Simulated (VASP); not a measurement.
**PtSeS under changes of volume**

One of the cells (21.667 Å³/atom); the others are scaled copies at fixed shape and fractional positions:

```xyz
3
Lattice="3.7069 0.0000 0.0000 -1.8534 3.2102 0.0000 0.0000 0.0000 5.4623" Properties=species:S:1:pos:R:3 pbc="T T T"
Pt    0.0000    2.1402    0.0441
Se    0.0000    0.0000    4.1605
S     1.8534    1.0701    1.2578
```

The cell comes from a database or a generator and needn't be the stable form of this composition.

* Program: VASP 6.6.1
* Functional: PBE
* Potentials or basis: VASP PAW PBE potentials, release 64 (Pt, Se, S)
* Cutoff: 520 eV
* k mesh: 8 × 8 × 5
* Occupations: fermi-dirac, width 0.05 eV
* Spin: no spin polarisation

```tsv
volume (Å³/atom)	energy over the lowest point (meV/atom)	pressure (GPa)	gap on the mesh (eV)	largest force (eV/Å)
19.968	23.14	7.3	0.62	0.669
20.393	7.83	4.3	0.59	0.355
20.817	0.00	1.6	0.56	0.068
21.667	3.53	-2.8	0.51	0.433
22.092	?	?	?	?
22.517	28.05	-6.3	0.47	0.852
```

Task: What does the run at 22.092 Å³/atom give?

Result: Energy over the lowest point 13.47 meV/atom; pressure -4.7 GPa; gap on the mesh 0.49 eV; largest force 0.652 eV/Å.

Worked out: A Birch-Murnaghan fit of order 3 (a polynomial in V^(-2/3)) to the other rows has its minimum at 21.11 Å³/atom with B0 = V·E''(V) = 115 GPa and B' = 5.0 at fixed shape and positions, which overstates the stiffness. It gives 13.47 meV/atom at 22.092 Å³/atom, against the run's 13.47, and -dE/dV = -4.7 GPa, against -4.7. A straight line through the other rows of the gap, of slope -1.25 eV per unit of ln V, gives 0.49 eV, against the run's 0.49.

Energies are extrapolated to zero smearing.

Caveats: spin-orbit coupling is left out, which moves the levels of the heavy elements; an odd mesh through Γ misses points on the zone boundary, where band edges often lie; this functional lacks dispersion, which binds the layers, so the pressure and a relaxed spacing across them are unreliable (some runs).

Timing: 6 timed runs behind this (PBE equation of state; inputs of 3 atoms) took 18 to 21 s of wall time each (median 19 s), on one MPI rank of Intel Xeon 6975P-C (Granite Rapids). Launch command: `mpirun -np 1 vasp_std > vasp.out`. The hosts were shared, so the times are rough.
